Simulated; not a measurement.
NbRh: moving Rh off its site

NbRh, P4/mmm, a = 2.842 Å, c = 3.809 Å (as given, not relaxed at this level: -0.7 GPa). The structure is a COD entry; whether it is the stable form wasn't checked. The program: PBEsol, PAW, 420 eV, Γ-centred 16×16×12 mesh on 2 atoms, Gaussian smearing 0.15 eV; no spin polarisation.

```
Nb Rh
1.0
     2.84200    0.00000    0.00000
     0.00000    2.84200    0.00000
     0.00000    0.00000    3.80900
Nb Rh
1 1
Direct
  0.00000 0.00000 0.00000
  0.50000 0.50000 0.50000
```

Atom 2 (Rh) moves by x along the unit vector (1.000, 0.000, 0.000), with its periodic images; all else is held. y is the free energy of the cell over the start, F the force along the path summed over the moved atoms. Symmetry makes y even in x.

| x (Å) | y (meV) | F (eV/Å) |
| --- | --- | --- |
| -0.1000 | 21.51 | 0.43 |
| -0.0500 | ? | ? |
| 0.0000 | 0.00 | 0.00 |
| 0.0125 | 0.33 | -0.05 |
| 0.0250 | 1.34 | -0.11 |
| 0.0375 | 3.01 | -0.16 |
| 0.0625 | 8.38 | -0.27 |
| 0.0750 | 12.07 | -0.32 |
| 0.0875 | 16.45 | -0.38 |

Problem. Fit y = c2 x² + c4 x⁴ to the energies of the other rows, give the force constant, and predict energy and force of the missing row.

Solution. Least squares on the rows shown. y = 2140.3 x² + 1074.0 x⁴. The force constant is 2 c2 = 4.28 eV/Å² (for all images moving together, not for a lone atom). The force −dy/dx at the missing row is 0.21 eV/Å (computed 0.21). At x = -0.0500 the fit asked for gives 5.36 meV. The run gave 5.36 meV, the same to the digits shown.

Cost: 9 of the runs behind this (PBEsol single point; inputs of 2 atoms) took 7.9 to 26 s of wall time each (median 19 s), on one thread of Arm Neoverse V2 or Intel Xeon Platinum 8488C (Sapphire Rapids). Launch command: `dft run input.yaml --threads 1 --pin off --max-ram 2560MiB --backend cpu --events-out ev --progress --plain --runs-dir out`. The hosts were shared, so the times are rough. The program was a development build.
